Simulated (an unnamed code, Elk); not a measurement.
**TiO2: the valence top measured from core levels**

```
CELL_PARAMETERS angstrom
4.59400 0.00000 0.00000
0.00000 4.59400 0.00000
0.00000 0.00000 2.95900
ATOMIC_POSITIONS crystal
Ti 0.00000 0.00000 0.00000
Ti 0.50000 0.50000 0.50000
O 0.30600 0.30600 0.00000
O 0.19400 0.80600 0.50000
O 0.69400 0.69400 0.00000
O 0.80600 0.19400 0.50000
```

Atoms are numbered in the order listed.

Conventional cell: a = 4.594 Å, b = 4.594 Å, c = 2.959 Å, α = 90.00°, β = 90.00°, γ = 90.00°. Around Ti (atom 1) lie 6 O at 1.94 to 1.99 Å. O (atom 3) is surrounded by 3 Ti at 1.94 to 1.99 Å.

The cell comes from COD entry 9007432, which wasn't checked; take it as a given geometry.

Computed with DFT, PBE, all-electron APW+lo, Dirac cores, scalar-relativistic bands in Elk 11.2.3 with local patches.

The runs use a Γ-centred 5×5×8 k mesh, Fermi–Dirac smearing of 0.0544 eV, R·Kmax = 7.5 on the mean sphere radius, lmax = 10, no spin polarisation; the unnamed code's LAPW agrees with Elk's plain run of this crystal within 0.15 eV in the gap (where the two part, Elk's levels and gaps are left out).

The cell is scaled evenly. Fractional coordinates are held (clamped ions).

Sphere radii are held at Ti 1.92, O 1.44 bohr; cores are solved by the Dirac equation on point nuclei.

Only quantities that a quadratic follows smoothly over the whole series are listed; rougher ones are left out.

```
ln(V/Vcell)  Ti 2p3/2 below the valence top (eV)  O 1s below the valence top (eV)
    -0.0619                              436.548                          504.338
    -0.0408                              436.683                          504.367
    -0.0202                              436.810                          504.394
    -0.0101                              436.872                          504.407
     0.0000                              436.933                          504.420
     0.0198                              437.048                          504.445
     0.0392                              437.160                          504.470
     0.0583                              437.263                          504.492
```

Fit the series: how does the valence top move against each core level?

Least-squares fits y = p0 + p1 x + p2 x² to the rows give Ti 2p3/2 below the valence top (eV): p1 = 5.94, p2 = -4.5; O 1s below the valence top (eV): p1 = 1.28, p2 = -0.73. Were the core levels fixed on an absolute scale, p1 would be the deformation potential of the valence top; they shift too, and differently on each atom.

One run, at ln(V/Vcell) = 0.0100, is withheld. Predict its row.

The fits give 436.992, 504.433; the run gave 436.992, 504.434.

Wall-clock times with 6 atoms in the input: unnamed code, 57 s on 2 threads of Intel Xeon Platinum 8488C (Sapphire Rapids). The hosts were shared with other jobs. The unnamed code was a development build.
